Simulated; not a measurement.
# Sb2Os: a short molecular-dynamics run

What does Sb2Os do over 8 steps of 1 fs under a Nosé-Hoover thermostat at 600 K? The cell is a database structure of 6 atoms, taken as it stands, without a relaxation.

Program: an electronic-structure code. Level of theory: DFT PBE, plane waves, PAW, scalar-relativistic, no spin polarisation. These are calculated values, not measurements.

### 1 Starting point

The cell holds 6 atoms (Os2Sb4): a = 5.937 Å, b = 6.695 Å, c = 3.204 Å, α = 90.00°, β = 90.00°, γ = 90.00°.

Coordinates:

```
Os Sb
1.0
     5.93716    0.00000    0.00000
     0.00000    6.69504    0.00000
     0.00000    0.00000    3.20389
Os Sb
2 4
Direct
  0.00000 0.00000 0.00000
  0.50000 0.50000 0.50000
  0.18045 0.35889 0.00000
  0.81955 0.64111 0.00000
  0.68045 0.14111 0.50000
  0.31955 0.85889 0.50000
```

### 2 Dynamics

File input.yaml:

```yaml
crystal:
  lattice:
    - [5.93716, 0.0, 0.0]
    - [0.0, 6.69504, 0.0]
    - [0.0, 0.0, 3.203893]
  atoms:
    - { symbol: Os, position: [0.0, 0.0, 0.0] }
    - { symbol: Os, position: [0.5, 0.5, 0.5] }
    - { symbol: Sb, position: [0.18045, 0.35889, 0.0] }
    - { symbol: Sb, position: [0.81955, 0.64111, 0.0] }
    - { symbol: Sb, position: [0.68045, 0.14111, 0.5] }
    - { symbol: Sb, position: [0.31955, 0.85889, 0.5] }
kpoints:
  mp_grid: { grid: [3, 2, 5] }
magnetization:
  spin_polarized: false
scf:
  occupations: { method: cold, width: 0.15 }
  mixing: { algorithm: anderson, beta: 1.5, ndim: 1, preconditioner: none }
  max_iter: 80
hamiltonian:
  pseudopotentials: { kind: paw }
  xc: pbe
basis:
  ecutwfc: 420
md:
  timestep: 1.0
  n_steps: 8
  ensemble: nvt_nose_hoover
  temperature: 600.0
  initial_velocities: maxwell_boltzmann
  seed: 618250
```

On the command line:

```sh
> dft run input.yaml --threads 2 --pin off --max-ram 2560MiB --backend cpu --events-out ev --progress --plain --runs-dir out
```

The log of the run:

```text
Error: invalid value for `scf.mixing.beta`: must be finite and in (0, 1]; got 1.5
```

It took 0.03 s on 2 threads of Arm Neoverse N1, shared host; peak memory 0.032 GiB.

The program refused the input and computed nothing.

### 3 Reading the log

The program refused the input before any cycle. Its message: «invalid value for `scf.mixing.beta`: must be finite and in (0, 1]; got 1.5»

The program checks this value's range before starting, and it fails the check.

What to do: choose a value inside the allowed range.

### 4 Outcome

| quantity | value |
| --- | --- |
| outcome | refused |

In words: No trajectory came of this input.
